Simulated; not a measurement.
The system is Cd2SeS.

```
Cd Se S
1.0
     4.29765    0.00000    0.00000
    -2.14883    3.72188    0.00000
     0.00000    0.00000    7.00787
Cd Se S
2 1 1
Direct
  0.33333 0.66667 0.00964
  0.00000 0.00000 0.49023
  0.33333 0.66667 0.62575
  0.00000 0.00000 0.12238
```

The cell comes from a database or a generator and needn't be the stable form of this composition.

* Program: an electronic-structure code
* Task: relaxation of cell and atoms
* Functional: HSE06
* Potentials or basis: built-in PAW
* Cutoff: 420 eV (not typed: the program's choice for these potentials)
* k mesh: 4 × 4 × 2
* Occupations: fermi-dirac, width 0.05 eV
* Spin: no spin polarisation

At the start: volume 28.02 Å³/atom.

Task: Where does the relaxation end?

Result: It ends after 4 steps and the volume is 27.25 Å³/atom (-2.8 %); space group P3m1 (No. 156, to 0.05 Å).

The path:
```tsv
step	energy change (eV)	largest force (eV/Å)	volume (Å³)
1	0.0000	0.0308	112.09
2	-0.0154	0.0590	107.94
3	-0.0167	0.0039	109.00
4	-0.0149	0.0041	109.00
```

Final structure:
```
CELL_PARAMETERS angstrom
4.26210 0.00000 0.00000
-2.13105 3.69109 0.00000
0.00000 0.00000 6.92886
ATOMIC_POSITIONS crystal
Cd 0.33333 0.66667 0.01055
Cd 0.00000 0.00000 0.48965
Se 0.33333 0.66667 0.62608
S 0.00000 0.00000 0.12173
```

Caveat: the k mesh is coarse (spacing up to 0.45 Å⁻¹), so the values aren't converged, least of all with exact exchange; the plane-wave basis is chosen anew once the cell has moved, so the energies of steps on either side of that aren't comparable; the PAW data sets come from PBE, with cores solved anew for the run's functional, which leaves a small shift of forces and pressure.

Run time: the HSE06 cell relaxation behind this (4 atoms in its input) needed 49 s (wall time) on one NVIDIA H100 GPU, with 2 threads of AMD EPYC 7R13 (Zen 3). The host was shared, and the program was a development build.
